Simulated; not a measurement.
A surface is cut from this relaxed crystal of FeCo:

```
Fe Co
1.0
    -2.80042    0.00000    0.00000
     0.00000   -2.80042    0.00000
     0.00000    0.00000    2.80042
Fe Co
1 1
Direct
  0.00000 0.00000 0.00000
  0.50000 0.50000 0.50000
```

Miller indices refer to the conventional cell of Pm-3m (No. 221), a = 2.800 Å, b = 2.800 Å, c = 2.800 Å, α = 90.00°, β = 90.00°, γ = 90.00°.

Consider the (100) slab of 7 planes, 8.4 Å thick with 15 Å of vacuum as cut; outer planes Co (top) and Co (bottom), all atoms relaxed.

All numbers below come from an electronic-structure code, DFT PBEsol, scalar-relativistic, plane waves, PAW. Cutoff 420 eV; k points 12×12×1 on the computed 7-atom cell (Γ-centred); Gaussian smearing, width 0.10 eV; collinear spin from starting moments 1.98 2.99 1.98 2.99 1.98 2.99 1.98 μB. A dipole correction removes the field between periodic images along c.

The slab isn't stoichiometric (Fe3Co4), so its surface energy depends on the chemical potentials; it is given with the excess atoms taken from the element's standard state, a limit at which the compound may itself be unstable, so the figure can be too low.

Problem. Estimate the surface energy with the excess atoms taken from the elements.

Solution. 2.84 J/m².

Problem. Give the work function.

Solution. 4.17 eV.

Problem. Give the sequence of site moments over 0.05 μB in size, bottom to top.

Solution. Co 1.81, Fe 2.59, Co 1.76, Fe 2.71, Co 1.76, Fe 2.59, Co 1.81 μB.

Problem. The top two planes lie 1.400 Å apart in the bulk. How does relaxation change this?

Solution. The spacing becomes 1.240 Å (-11.5 %).

Only parallel moments were tried here.

Time and hardware: 6 of the runs behind this took 3.2 s to 1.8 min of wall time each (median 26 s), on 1 to 4 threads of AMD EPYC 9R45 (Zen 5) or Intel Xeon 6975P-C (Granite Rapids), where recorded. For example: PBEsol cell relaxation (2 atoms), 12 s on 2 threads; PBEsol single point (2 runs, 2 to 7 atoms), 3.2 to 43 s each on 2 threads; PBEsol relaxation (7 atoms), 1.8 min on 2 threads. The times give a sense of scale, and aren't a controlled comparison. Some hosts were shared with other jobs. The program was a development build.
